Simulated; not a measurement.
# GdSF: a single-point run

The task is a single-point run on GdSF. The structure is shown as the input types it.

Program: an electronic-structure code. Level of theory: DFT PBE, scalar-relativistic, plane waves, PAW; settings changed (as first typed). These are calculated values, not measurements.

2 further runs of the same task are left out: 2 set aside as unsound or not needed. Runs told in other sessions of the task aren't counted.

## 1. Starting point

Symmetry: P4/nmm, No. 129, tetragonal system. The conventional cell has a = 3.080 Å, b = 3.080 Å, c = 5.532 Å, α = 90.00°, β = 90.00°, γ = 90.00°. Around Gd (site symmetry 4mm) lie 4 F at 2.00 Å and 5 S at 2.29 Å. S (site symmetry 4mm) has 5 Gd at 2.29 Å in its first shell of neighbours. F (site symmetry -4m2) has 4 Gd at 2.00 Å in its first shell of neighbours.

As a file:

```cif
data_structure
_symmetry_space_group_name_H-M 'P4/nmm:1'
_symmetry_Int_Tables_number 129
_cell_length_a 3.0796
_cell_length_b 3.0796
_cell_length_c 5.5315
_cell_angle_alpha 90.000
_cell_angle_beta 90.000
_cell_angle_gamma 90.000
_cell_volume 52.46
loop_
_atom_site_label
_atom_site_type_symbol
_atom_site_symmetry_multiplicity
_atom_site_Wyckoff_symbol
_atom_site_fract_x
_atom_site_fract_y
_atom_site_fract_z
_atom_site_occupancy
Gd1 Gd 2 c 0.50000 0.00000 0.23029 1
S1 S 2 c 0.50000 0.00000 0.64442 1
F1 F 2 a 0.00000 0.00000 0.00000 1
```

## 2. The calculation

input.yaml

```yaml
crystal:
  lattice:
    - [0.0, -6.15916445, 0.0]
    - [6.15916445, 0.0, 0.0]
    - [-3.07958222, 3.07958222, 5.5315389]
  atoms:
    - { symbol: Gd, position: [0.6151435743, 0.3651435743, 0.2302871485], spin: 7.54 }
    - { symbol: Gd, position: [0.1151435743, 0.3651435743, 0.2302871485], spin: 7.54 }
    - { symbol: Gd, position: [0.6151435743, 0.8651435743, 0.2302871485], spin: 7.54 }
    - { symbol: Gd, position: [0.1151435743, 0.8651435743, 0.2302871485], spin: 7.54 }
    - { symbol: Gd, position: [0.6348564257, 0.3848564257, 0.7697128515], spin: 7.54 }
    - { symbol: Gd, position: [0.1348564257, 0.3848564257, 0.7697128515], spin: 7.54 }
    - { symbol: Gd, position: [0.6348564257, 0.8848564257, 0.7697128515], spin: 7.54 }
    - { symbol: Gd, position: [0.1348564257, 0.8848564257, 0.7697128515], spin: 7.54 }
    - { symbol: S, position: [0.8222105354, 0.5722105354, 0.6444210708] }
    - { symbol: S, position: [0.3222105354, 0.5722105354, 0.6444210708] }
    - { symbol: S, position: [0.8222105354, 0.0722105354, 0.6444210708] }
    - { symbol: S, position: [0.3222105354, 0.0722105354, 0.6444210708] }
    - { symbol: S, position: [0.4277894646, 0.1777894646, 0.3555789292] }
    - { symbol: S, position: [0.9277894646, 0.1777894646, 0.3555789292] }
    - { symbol: S, position: [0.4277894646, 0.6777894646, 0.3555789292] }
    - { symbol: S, position: [0.9277894646, 0.6777894646, 0.3555789292] }
    - { symbol: F, position: [0.5, 0.5, 0.0] }
    - { symbol: F, position: [0.0, 0.5, 0.0] }
    - { symbol: F, position: [0.5, 0.0, 0.0] }
    - { symbol: F, position: [0.0, 0.0, 0.0] }
    - { symbol: F, position: [0.25, 0.25, 0.0] }
    - { symbol: F, position: [0.75, 0.25, 0.0] }
    - { symbol: F, position: [0.25, 0.75, 0.0] }
    - { symbol: F, position: [0.75, 0.75, 0.0] }
basis:
  ecutwfc: 420
  xc_grid: 2
kpoints:
  mp_grid: { grid: [2, 2, 2], shift: [0.0, 0.0, 0.0] }
hamiltonian:
  xc: pbe
scf:
  occupations: { method: gaussian, width: 0.02 }
  lower_state_search: "off"
  max_iter: 80
output:
  forces: true
  eigenvalues: true
  stress: true
magnetization:
  spin_polarized: true
```

Command:

```
> dft run input.yaml --threads 8 --pin off --max-ram 14336MiB --backend cpu --events-out ev --progress --plain --runs-dir out
```

**Question.** How will this run end, and is anything wrong with its input?

The run converged and reported no error. It gives a pressure of 269 GPa and a largest force of 4.3 eV/Å, which is large; a structure far from rest gives such values too, whatever the setting.

All distances are much too short, so cores begin to overlap. The shortest distance in the input is 2.00 Å, between atoms 1 (Gd) and 17 (F).

The cure: restore the intended size.

Of two timed runs behind this (inputs of 24 atoms), the shorter took 4.5 s of wall time and the longer 11 s, on 8 threads of AMD EPYC 7R43 (Zen 3). Of these: PBE single point, 11 s. The hosts were shared, and the program was a development build.
